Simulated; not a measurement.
## Strain response of ScH₂

These are results of DFT r2SCAN, scalar-relativistic, plane waves, PAW, not measurements. Settings: 500 eV cutoff, 10×10×8 k-mesh, Gaussian smearing of 0.10 eV, no spin polarisation.

The relaxed crystal:

```xyz
6
Lattice="2.3817 2.3817 0.0000 -2.3817 2.3817 0.0000 0.0000 0.0000 4.7634" Properties=species:S:1:pos:R:3 pbc="T T T"
Sc    0.0000    0.0000    0.0000
Sc    0.0000    2.3817    2.3817
H    -1.1909    1.1909    3.5726
H     1.1909    1.1909    3.5726
H     1.1909    1.1909    1.1909
H    -1.1909    1.1909    1.1909
```

Deformation: all cell vectors scaled alike, the atoms relaxed, all within the symmetry that the strain leaves. Energies are extrapolated to zero smearing.

```csv
strain (%),ΔE (meV/atom),a (Å),b (Å),c (Å)
-4.5,58.6,3.217,3.217,4.549
-3.0,24.9,3.267,3.267,4.621
-1.5,5.9,3.318,3.318,4.692
+0.0,0.0,3.368,3.368,4.763
+1.5,5.6,3.419,3.419,4.835
+3.0,21.3,3.469,3.469,4.906
+4.5,45.8,3.520,3.520,4.978
```

Task: What stiffness (1/V) d²E/dε² at zero strain does a cubic fit over all points give?

Result: A cubic fit gives (1/V) d²E/dε² = 918 GPa at zero strain (nine times the bulk modulus at fixed shape).

Timing: 7 of the runs behind this (r2SCAN single point; inputs of 6 atoms) needed 9.8 to 14 s of wall time each (median 11 s), on one thread (processor not recorded). The program was a development build.
